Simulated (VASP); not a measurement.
# Te: relaxed cell and band gap, by functional

Te, P3_121 (no. 152), 3 atoms in the cell.

| Functional | Volume (Å³/atom) | Change from the starting volume (fraction) | Gap, path and mesh (eV) |
|---|---|---|---|
| TM (libxc) | 33.21 | -0.021 | – |
| MVS (libxc) | 38.36 | 0.131 | 1.34 |
| revM06-L (libxc) | 50.33 | 0.483 | 1.89 |
| M11-L (libxc) | 46.87 | 0.381 | 1.65 |
| MN15-L (libxc) | 47.43 | 0.398 | 1.37 |

Limits: Spin-orbit coupling is left out, and with elements this heavy it changes the gap; rows 2, 3, 4, 5: without a dispersion term, layers or chains that it would hold together drift apart.

## Input of the first row

INCAR.step1:
```
SYSTEM = Te
ALGO = Normal
EDIFF = 1E-5
ENCUT = 600
GGA = PE
GGA_COMPAT = .FALSE.
ISIF = 2
ISMEAR = 0
KPAR = 4
LASPH = .TRUE.
LCHARG = .FALSE.
LREAL = .FALSE.
LWAVE = .TRUE.
NELM = 150
PREC = Accurate
SIGMA = 0.02
```

INCAR.step2:
```
SYSTEM = Te
ALGO = Normal
EDIFF = 1E-7
EDIFFG = -0.005
ENCUT = 600
GGA_COMPAT = .FALSE.
IBRION = 2
ISIF = 3
ISMEAR = 0
ISTART = 1
KPAR = 4
LASPH = .TRUE.
LCHARG = .FALSE.
LIBXC1 = MGGA_X_TM
LIBXC2 = MGGA_C_TM
LMIXTAU = .TRUE.
LREAL = .FALSE.
LWAVE = .FALSE.
METAGGA = LIBXC
NELM = 150
NSW = 60
PREC = Accurate
SIGMA = 0.02
```

INCAR.step3, as INCAR.step2 but for:
```
- ISTART = 1
- NSW = 60
+ NSW = 40
```

INCAR.step4, as INCAR.step3 but for:
```
- EDIFFG = -0.005
- IBRION = 2
- ISIF = 3
- NSW = 40
+ ISIF = 2
+ NBANDS = 16
```

KPOINTS:
```
k-points
0
Gamma
  5 5 4
```

KPOINTS_OPT:
```
path GMKGALHA,LM,KH
8
line-mode
reciprocal
 0.0000000000  0.0000000000  0.0000000000  G
 0.5000000000  0.0000000000  0.0000000000  M

 0.5000000000  0.0000000000  0.0000000000  M
 0.3333333333  0.3333333333  0.0000000000  K

 0.3333333333  0.3333333333  0.0000000000  K
 0.0000000000  0.0000000000  0.0000000000  G

 0.0000000000  0.0000000000  0.0000000000  G
 0.0000000000  0.0000000000  0.5000000000  A

 0.0000000000  0.0000000000  0.5000000000  A
 0.5000000000  0.0000000000  0.5000000000  L

 0.5000000000  0.0000000000  0.5000000000  L
 0.3333333333  0.3333333333  0.5000000000  H

 0.3333333333  0.3333333333  0.5000000000  H
 0.0000000000  0.0000000000  0.5000000000  A

 0.5000000000  0.0000000000  0.5000000000  L
 0.5000000000  0.0000000000  0.0000000000  M

 0.3333333333  0.3333333333  0.0000000000  K
 0.3333333333  0.3333333333  0.5000000000  H
```

POSCAR.step1:
```
Te
1.0
    4.4540000000      0.0000000000      0.0000000000
   -2.2270000000      3.8572771485      0.0000000000
    0.0000000000      0.0000000000      5.9240000000
Te
3
Direct
    0.7310000000      0.7310000000      0.0000000000
    0.0000000000      0.2690000000      0.6666666667
    0.2690000000      0.0000000000      0.3333333333
```

Commands (each step's output is kept before the next begins):
```
cat potpaw_PBE.64/Te/POTCAR > POTCAR
cp INCAR.step1 INCAR
cp POSCAR.step1 POSCAR
mpirun -np 4 vasp_std > vasp.out
cp INCAR.step2 INCAR
mpirun -np 4 vasp_std > vasp.out
cp CONTCAR POSCAR
rm WAVECAR CHG
cp INCAR.step3 INCAR
mpirun -np 4 vasp_std > vasp.out
cp CONTCAR POSCAR
rm WAVECAR CHG
cp INCAR.step4 INCAR
mpirun -np 4 vasp_std > vasp.out
```

Changes of the last row against the first:
```
(steps 2 and 3 and 4)
- ALGO = Normal
- LIBXC1 = MGGA_X_TM
- LIBXC2 = MGGA_C_TM
+ ALGO = All
+ LIBXC1 = MGGA_X_MN15_L
+ LIBXC2 = MGGA_C_MN15_L
```

VASP 6.6.1 took 391 s on 4 cores (AMD EPYC 9R45 (Zen 5)), a shared host.
